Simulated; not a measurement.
Calculated O-17 NMR of the central transition for Sr2LiNb3O10

Cell: a Materials Project structure (computed, not necessarily an observed phase), taken as it stands.

Space group C2 (No. 5); a = 5.6535, b = 5.6427, c = 13.9582 Å, β = 101.68°.

| site | Wyckoff | site symmetry | x | y | z |
| --- | --- | --- | --- | --- | --- |
| Li | 2a | 2 | 0.5000 | 0.2500 | 0.0000 |
| Sr | 4c | 1 | 0.4165 | 0.0028 | 0.3329 |
| Nb4 | 2b | 2 | 0.5000 | 0.4941 | 0.5000 |
| Nb5 | 4c | 1 | 0.1616 | 0.0004 | 0.8232 |
| O7 | 4c | 1 | 0.0728 | 0.9978 | 0.6457 |
| O8 | 4c | 1 | 0.3957 | 0.7497 | 0.7917 |
| O9 | 4c | 1 | 0.2274 | 0.0000 | 0.9548 |
| O13 | 4c | 1 | 0.7360 | 0.2198 | 0.4997 |
| O14 | 4c | 1 | 0.3982 | 0.2498 | 0.7962 |

One atom of each set is listed; the run and its k-mesh use a cell of 16 atoms with edges of 3.99, 3.99, 13.96 Å.

Method: Kohn–Sham DFT, r2SCAN, plane waves and PAW, scalar-relativistic, 500 eV cutoff, Γ-centred 5×5×2 k-points, Fermi–Dirac smearing 0.02 eV.

O-17 has I = 5/2 and Q = -25.58 mb (Pyykkö 2018); at 11.7 T its Larmor frequency is ν₀ = 67.6 MHz. Only the quadrupole interaction is simulated: positions count from each site's isotropic chemical shift, and J coupling is left out, as are shift anisotropy and dipolar coupling, which fast spinning averages.

Q: What does the O-17 spectrum (fast magic-angle spinning) show for each site?

A: 

```csv
site,first shell,C_Q (MHz),η,P_Q (MHz),δ_QIS (ppm),breadth (kHz)
O7,"2 Nb at 1.99–2.43 Å, angle 180°; also 4 Sr at 2.81–2.86 Å",0.134,0.64,0.143,-0.0269,0.00420
O8,"2 Nb at 2.04 Å, angle 156°; also 2 Sr at 2.62–2.63 Å",-2.50,0.73,2.71,-9.67,1.50
O9,"1 Nb at 1.80 Å, 2 Li at 2.09 Å",1.61,0.63,1.71,-3.86,0.602
O13,"2 Nb at 1.96–2.04 Å, angle 171°; also 4 Sr at 2.91–3.16 Å",1.05,0.93,1.19,-1.86,0.279
O14,"2 Nb at 2.03 Å, angle 159°; also 2 Sr at 2.66–2.67 Å, 1 Li at 2.79 Å",-2.04,0.36,2.08,-5.67,0.884
```

δ_QIS = −(ν_Q²/30ν₀²)[I(I+1) − 3/4](1 + η²/3) × 10⁶ ppm with ν_Q = 3|C_Q|/[2I(2I−1)]; it falls as 1/B₀² in ppm, and the breadth as 1/B₀ in kHz.

At O8 V_zz runs parallel to the line that joins its two neighbours (within 1°). At O9 V_zz points along its shortest bond, to Nb (within 1°). At O14 V_zz points along the line of its two bonds (within 1°).

At this cell the r2SCAN pressure is -8 GPa, so with r2SCAN the cell would shrink if it were relaxed. The entry's cell may itself be off. The largest force is 1.7 eV/Å, so the atoms aren't at the calculated equilibrium and relaxing them would move these values. Without spin–orbit coupling (the program notes it for Nb) the gradients can shift by some per cent, and by up to a factor of two, as the program warns.

Hardware: 1 thread of Intel Xeon Platinum 8488C (Sapphire Rapids) (x86_64; 16 cores open to the job, memory cap 2.5 GiB, no GPU), a shared host with a load of 0.4 a core. Wall time 2 min, CPU time 61 s, peak memory 1 GiB.
